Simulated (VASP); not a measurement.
# Li2S (Fm-3m) in VASP: further runs, part 3 of 3

VASP 6.6.1. Earlier steps stand in the parts before.

## 6. EvGW0 quasiparticle levels, PBE

File POSCAR:

```
Li2S
1.0
    0.0000000000      2.8445000000      2.8445000000
    2.8445000000      0.0000000000      2.8445000000
    2.8445000000      2.8445000000      0.0000000000
S Li
1 2
Direct
    0.0000000000      0.0000000000      0.0000000000
    0.7500000000      0.7500000000      0.7500000000
    0.2500000000      0.2500000000      0.2500000000
```

File INCAR.step1:

```
SYSTEM = Li2S
PREC = Accurate
ENCUT = 500
EDIFF = 1E-8
ISMEAR = 0
SIGMA = 0.01
LREAL = .FALSE.
LASPH = .TRUE.
NELM = 100
ALGO = Normal
LWAVE = .TRUE.
LCHARG = .FALSE.
GGA = PE
```

File INCAR.step2:

```
SYSTEM = Li2S
PREC = Accurate
ENCUT = 500
EDIFF = 1E-8
ISMEAR = 0
SIGMA = 0.01
LREAL = .FALSE.
LASPH = .TRUE.
NELM = 1
ALGO = Exact
LWAVE = .TRUE.
LCHARG = .FALSE.
GGA = PE
NBANDS = 116
LOPTICS = .TRUE.
ISTART = 1
```

File INCAR.step3:

```
SYSTEM = Li2S
PREC = Accurate
ENCUT = 500
EDIFF = 1E-8
ISMEAR = 0
SIGMA = 0.01
LREAL = .FALSE.
LASPH = .TRUE.
ALGO = EVGW0
LWAVE = .FALSE.
LCHARG = .FALSE.
GGA = PE
NELMGW = 4
NBANDS = 116
ENCUTGW = 150
NOMEGA = 48
PRECFOCK = Fast
ISTART = 1
NBANDSGW = 12
```

File KPOINTS:

```
regular mesh
0
G
  4 4 4
  0 0 0
```

Potentials or basis: VASP PAW PBE potentials, release 64 (S_GW, Li_GW).

On the command line:

```
cat potpaw_PBE.64/S_GW/POTCAR potpaw_PBE.64/Li_GW/POTCAR > POTCAR
cp INCAR.step1 INCAR
mpirun -np 1 vasp_std > vasp.out
cp INCAR.step2 INCAR
mpirun -np 1 vasp_std > vasp.out
cp INCAR.step3 INCAR
mpirun -np 1 vasp_std > vasp.out
```

OUTCAR:

```text
SYSTEM = Li2S
   PREC = Accurate
   ENCUT = 500
   EDIFF = 1E-8
   ISMEAR = 0
   LREAL = .FALSE.
   LASPH = .TRUE.
   GGA = PE
   NELMGW = 4
   ENCUTGW = 150
   PRECFOCK = Fast
   ISTART = 1

 ion  position               nearest neighbor table
   1  0.000  0.000  0.000-   2 2.46   2 2.46   2 2.46   2 2.46   3 2.46   3 2.46   3 2.46   3 2.46

   2  0.750  0.750  0.750-   1 2.46   1 2.46   1 2.46   1 2.46   3 2.84   3 2.84   3 2.84   3 2.84
                             3 2.84   3 2.84
   3  0.250  0.250  0.250-   1 2.46   1 2.46   1 2.46   1 2.46   2 2.84   2 2.84   2 2.84   2 2.84
                             2 2.84   2 2.84

  LATTYP: Found a face centered cubic cell.
 ALAT       =     5.6890000000

  Lattice vectors:

 A1 = (   0.0000000000,   2.8445000000,   2.8445000000)
 A2 = (   2.8445000000,   0.0000000000,   2.8445000000)
 A3 = (   2.8445000000,   2.8445000000,   0.0000000000)

Analysis of symmetry for initial positions (statically):
=====================================================================
 Subroutine PRICEL returns:
 Original cell was already a primitive cell.

 Routine SETGRP: Setting up the symmetry group for a
 face centered cubic supercell.

 Subroutine GETGRP returns: Found 48 space group operations
 (whereof 48 operations were pure point group operations)
 out of a pool of 48 trial point group operations.

The static configuration has the point symmetry O_h .

Analysis of symmetry for dynamics (positions and initial velocities):
=====================================================================
 Subroutine PRICEL returns:
 Original cell was already a primitive cell.

 Routine SETGRP: Setting up the symmetry group for a
 face centered cubic supercell.

 Subroutine GETGRP returns: Found 48 space group operations
 (whereof 48 operations were pure point group operations)
 out of a pool of 48 trial point group operations.

The dynamic configuration has the point symmetry O_h .

 Subroutine INISYM returns: Found 48 space group operations
 (whereof 48 operations are pure point group operations),
 and found     1 'primitive' translations

----------------------------------------------------------------------------------------

                                     Primitive cell

  volume of cell :      46.0307

  direct lattice vectors                    reciprocal lattice vectors
     0.000000000  2.844500000  2.844500000    -0.175777817  0.175777817  0.175777817
     2.844500000  0.000000000  2.844500000     0.175777817 -0.175777817  0.175777817
     2.844500000  2.844500000  0.000000000     0.175777817  0.175777817 -0.175777817

  length of vectors
     4.022730478  4.022730478  4.022730478     0.304456110  0.304456110  0.304456110

  position of ions in fractional coordinates (direct lattice)
     0.000000000  0.000000000  0.000000000
     0.750000000  0.750000000  0.750000000
     0.250000000  0.250000000  0.250000000

  ion indices of the primitive-cell ions
   primitive index   ion index
                 1           1
[... 28 lines left out ...]

 Following reciprocal coordinates:
            Coordinates               Weight
  0.000000  0.000000  0.000000      1.000000
  0.250000  0.000000  0.000000      8.000000
  0.500000  0.000000  0.000000      4.000000
  0.250000  0.250000  0.000000      6.000000
  0.500000  0.250000  0.000000     24.000000
 -0.250000  0.250000  0.000000     12.000000
  0.500000  0.500000  0.000000      3.000000
 -0.250000  0.500000  0.250000      6.000000
   k-points           NKPTS =      8   k-points in BZ     NKDIM =     64   number of bands    NBANDS=    116
   number of dos      NEDOS =    301   number of ions     NIONS =      3
   total plane-waves  NPLWV =  27000
   dimension x,y,z NGX =    30 NGY =   30 NGZ =   30
   dimension x,y,z NGXF=    60 NGYF=   60 NGZF=   60
   ions per type =               1   2
   NGX,Y,Z   is equivalent  to a cutoff of  12.40, 12.40, 12.40 a.u.
   NGXF,Y,Z  is equivalent  to a cutoff of  24.80, 24.80, 24.80 a.u.
 SYSTEM =  Li2S
   PREC   = accura    normal or accurate (medium, high low for compatibility)
   ISTART =      1    job   : 0-new  1-cont  2-samecut
   ICHARG =      0    charge: 1-file 2-atom 10-const
   ISPIN  =      1    spin polarized calculation?
   LNONCOLLINEAR =      F non collinear calculations
   LSORBIT =      F    spin-orbit coupling
   LASPH  =      T    aspherical Exc in radial PAW
   ENCUT  =  500.0 eV  36.75 Ry    6.06 a.u.   7.33  7.33  7.33*2*pi/ulx,y,z
   NELM   =     60;   NELMIN=  2; NELMDL=  0     # of ELM steps
   EDIFF  = 0.1E-07   stopping-criterion for ELM
   LREAL  =      F    real-space projection
   EDIFFG = 0.1E-06   stopping-criterion for IOM
   NSW    =      0    number of steps for IOM
   IBRION =     -1    ionic relax: 0-MD 1-quasi-New 2-CG
   NFREE  =      0    steps in history (QN), initial steepest desc. (CG)
   ISIF   =      0    stress and relaxation
   ISYM   =      3    0-nonsym 1-usesym 2-fastsym
   POTIM  = 0.5000    time-step for ionic-motion
   TEBEG  =    0.0;   TEEND  =   0.0 temperature during run
   PSTRESS=    0.0 pullay stress
   NELECT =       8.0000    total number of electrons
   NUPDOWN=      -1.0000    fix difference up-down
   EMIN   =  10.00;   EMAX   =-10.00  energy-range for DOS
   EFERMI =   0.00;   METHOD = LEGACY
   ISMEAR =     0;   SIGMA  =   0.01  broadening in eV -4-tet -1-fermi 0-gaus
   EFERMI_NEDOS =   21; number of points for ismear=-14 and -15
   IALGO  =     38    algorithm
   IMIX   =      4    mixing-type and parameters
     AMIX     =   0.40;   BMIX     =  1.00
     AMIX_MAG =   1.60;   BMIX_MAG =  1.00
  volume/ion in A,a.u.               =      15.34       103.54
  Fermi-wavevector in a.u.,A,eV,Ry     =   0.913599  1.726452 11.356278  0.834663
  Thomas-Fermi vector in A             =   2.038129
   LORBIT       =      0    0 simple, 1 ext, 2 COOP (PROOUT), +10 PAW based schemes
   GGA     = PE    functional components
   LHFCALC =     T    Hartree Fock is set to
   PRECFOCK=fast      Normal, Fast or Accurate (Low or Medium for compatibility)
   ENCUT4O =  -1.0   cutoff for four orbital integrals eV
   NKREDX  =     1    reduce k-point grid by
   NKREDY  =     1    reduce k-point grid by
   NKREDZ  =     1    reduce k-point grid by
   AEXX    =    1.0000 exact exchange contribution
   HFSCREEN=    0.0000 screening length (either q_TF or 0.3 A-1)
   HFSCREENC=   0.0000 screening length for correlation (either q_TF or 0.3 A-1)
   ENCUTFOCK=  -1.0 apply spherical cutoff to Coloumb kernel
   IVDW    =     0    specifies the selected vdW correction
   LEPSILON=     F    determine dielectric tensor
   LRPA    =     F    only Hartree local field effects (RPA)
   LRPAFORCE           =     F    calculate RPA forces
   ENCUTGW             = 150.0    cutoff for response function in eV
   ENCUTGWSOFT         = 120.0    soft cutoff for Coulomb kernel in GW response function in eV
   ENCUTLF             =  -1.0    cutoff for local field effects
   NELMGW              =     4    number of iterations in solving QP/BSE equation
   NELMHF              =     1    number of iterations in the inner HF iteration
   NKREDLFX            =     1    NKREDLFY  =   1   NKREDLFZ  =   1
 non-spin polarized calculation
 Gauss-broadening in eV      SIGMA  =   0.01
  energy-cutoff  :      500.00
  volume of cell :       46.03
 maximum number of plane-waves:      1211
 NGX is ok and might be reduce to    30
  NGX = 16; NGY = 16; NGZ = 16
   NGX = 15   NGY = 15   NGZ = 15
 maximum number of plane-waves:       202

 QP shifts <psi_nk| G(iteration)W_0 |psi_nk>: iteration 1
 for sc-GW calculations column KS-energies equals QP-energies in previous step
 and V_xc(KS)=  KS-energies - (<T + V_ion + V_H > + <T+V_H+V_ion>^1  + <V_x>^1)

 k-point   1 :       0.0000    0.0000    0.0000
  band No.  KS-energies  QP-energies   sigma(KS)   V_xc(KS)     V^pw_x(r,r')   Z            occupation Imag(sigma)

      1     -11.4665     -12.4367     -14.2913     -13.0205     -21.0043       0.7634       2.0000       1.5006
      2      -0.4163      -1.6017     -14.4293     -12.8869     -16.0794       0.7686       2.0000       0.0650
      3      -0.4163      -1.6017     -14.4293     -12.8869     -16.0794       0.7686       2.0000       0.0650
      4      -0.4163      -1.6017     -14.4293     -12.8869     -16.0794       0.7686       2.0000       0.0650
      5       3.8731       4.3658      -7.3279      -7.9449      -3.7913       0.7985       0.0000      -0.0787
      6       5.8025       6.7028      -7.1710      -8.2940      -3.6055       0.8017       0.0000      -0.0828
      7       5.8025       6.7028      -7.1710      -8.2940      -3.6055       0.8017       0.0000      -0.0828
      8       5.8025       6.7028      -7.1710      -8.2940      -3.6055       0.8017       0.0000      -0.0828
      9      10.7004      11.5957      -8.4158      -9.5761      -4.0687       0.7717       0.0000      -0.1774
     10      10.7004      11.5957      -8.4158      -9.5761      -4.0687       0.7717       0.0000      -0.1774
     11      12.0451      12.4425      -6.0723      -6.5978      -1.2785       0.7564       0.0000      -0.3442
     12      12.0451      12.4425      -6.0723      -6.5978      -1.2785       0.7564       0.0000      -0.3442
[... 490 lines left out ...]
      1     -11.9547     -11.9735     -14.6997       2.7173     -21.2693       0.6772       2.0000       1.0733
      2      -3.9219      -3.9313     -13.0030       9.0685     -15.2750       0.7540       2.0000       0.0941
      3      -3.9219      -3.9313     -13.0030       9.0685     -15.2750       0.7540       2.0000       0.0941
      4      -3.7612      -3.7701     -12.5621       8.7891     -14.6598       0.7594       2.0000       0.0857
      5       5.6475       5.6485      -7.9833      13.6320      -4.5114       0.8008       0.0000      -0.0837
      6       7.7611       7.7641      -7.0390      14.8040      -2.9677       0.7905       0.0000      -0.1091
      7       9.4841       9.4870      -8.0911      17.5789      -3.9176       0.7778       0.0000      -0.1201
      8       9.4841       9.4870      -8.0911      17.5789      -3.9176       0.7778       0.0000      -0.1201
      9      12.4389      12.4430      -8.1890      20.6335      -3.1236       0.7347       0.0000      -0.2924
     10      12.4389      12.4430      -8.1890      20.6335      -3.1236       0.7347       0.0000      -0.2924
     11      13.5061      13.5099      -8.8662      22.3773      -3.9393       0.7528       0.0000      -0.2658
     12      15.2068      15.2102      -9.1316      24.3429      -3.8896       0.7769       0.0000      -0.4681
```

Run time: 6.6 min. Hardware: 1 thread of Intel Xeon Platinum 8259CL at 2.50GHz (Skylake/Cascade Lake), shared host; peak memory 0.48 GiB.

Results:

```yaml
Band_gap_on_the_k_mesh_mean-field_level: 3.38 eV, indirect (least direct gap 4.29 eV)
Quasiparticle_gap: 5.33 eV
Least_direct_quasiparticle_gap: 6.31 eV
```

Quasiparticle gap after each update of the energies (eV): 5.01, 5.27, 5.32, 5.33

Caveat: the k mesh is coarse (spacing up to 0.48 Å⁻¹), so the values aren't converged; bands, screening cutoff and mesh are small and nothing is extrapolated, so the quasiparticle values aren't converged. A k mesh can miss the band edges.
